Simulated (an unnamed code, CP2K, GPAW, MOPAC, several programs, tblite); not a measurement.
# Many methods on one cell: HgIBr (Cmc2_1)

HgIBr (Cmc2_1) from a database structure, relaxed with r2SCAN+rVV10 in the unnamed code, was computed with several methods. It is orthorhombic, Cmc2_1 (No. 36); a = 4.553 Å, b = 7.202 Å, c = 13.077 Å in the conventional setting, 35.73 Å³ an atom. Hg has 1 Br at 2.50 Å and 1 I at 2.65 Å; I has 1 Hg at 2.65 Å; Br has 1 Hg at 2.50 Å. (Simulation; spin polarisation is off.)

```cif
data_structure
_symmetry_space_group_name_H-M 'Cmc2_1'
_symmetry_Int_Tables_number 36
_cell_length_a 4.5529
_cell_length_b 7.2021
_cell_length_c 13.0766
_cell_angle_alpha 90.000
_cell_angle_beta 90.000
_cell_angle_gamma 90.000
_cell_volume 428.79
loop_
_atom_site_label
_atom_site_type_symbol
_atom_site_symmetry_multiplicity
_atom_site_Wyckoff_symbol
_atom_site_fract_x
_atom_site_fract_y
_atom_site_fract_z
_atom_site_occupancy
Hg1 Hg 4 a 0.50000 0.34213 0.49941 1
I1 I 4 a 0.50000 0.38905 0.86138 1
Br1 Br 4 a 0.50000 0.08406 0.62722 1
```

Gaps and times are for a single point on this cell; volume and bulk modulus come from each method's own relaxation or energy curve at fixed shape, which is too stiff where a cell has free coordinates or axes. Times are rough, from shared hosts (Arm Neoverse V1), and each method has its own mesh and cell size. A double dagger marks a value from a curve with shape and coordinates held. PM6 (MOPAC), PM7 (MOPAC), GFN1-xTB (tblite), GFN2-xTB (tblite) treat a cluster of cells at its zone centre, which samples few k points: where these miss a band edge, the gap comes out too large for that reason alone. Gaps from k meshes are read at a limited set of points (mesh, symmetry points, PBE's band edges), so each method's own least gap may be somewhat smaller. xTB and the PM methods were fitted mostly to molecules, and can miss a solid's gap by electronvolts. Minimal bases can be far off for gaps. Curves at held shape can't give the bulk modulus of a layered or molecular crystal, so none is listed. GLLB-SC's gap includes the derivative discontinuity. d marks a direct gap, i an indirect one (no mark: not told apart), a dash a value that wasn't computed or didn't pass its checks.

| method | kind | gap (eV) | own volume (Å³/atom) | bulk modulus (GPa) | atoms computed | processor time |
| --- | --- | --- | --- | --- | --- | --- |
| GFN1-xTB (tblite) | tight binding | 4.18 | 35.70‡ | – | 48 | – |
| GFN2-xTB (tblite) | tight binding | 2.72 | – | – | 48 | – |
| PM6 (MOPAC) | semi-empirical | 6.96 | – | – | 48 | – |
| PM7 (MOPAC) | semi-empirical | 7.72 | 35.78‡ | – | 48 | – |
| PBE/SZV (CP2K) | small basis | 2.43 i | – | – | 6 | – |
| light PBE (260 eV, its own mesh) | light plane-wave | 1.98 i | – | – | 6 | 13 s |
| PBE/DZVP (CP2K) | small basis | 2.09 i | 38.75‡ | – | 6 | – |
| PBE | semilocal | 1.99 i | – | – | 6 | 38 s |
| r2SCAN | semilocal | 2.38 i | – | – | 6 | 77 s |
| GLLB-SC (GPAW) | model potential | 3.30 | – | – | 6 | – |

Against r2SCAN (2.38 eV) the nearest gap at the points sampled is that of PBE/SZV (CP2K) (+0.05 eV) and the farthest that of PM7 (MOPAC) (+5.34 eV). r2SCAN is only a yardstick of convenience: semilocal gaps usually lie below measured ones, which GLLB-SC and hybrids aim to mend.

Spin-orbit coupling is left out; in compounds of Pb, Bi, Tl or Hg it can lower a gap by up to about 1 eV, split its edges or invert the bands.
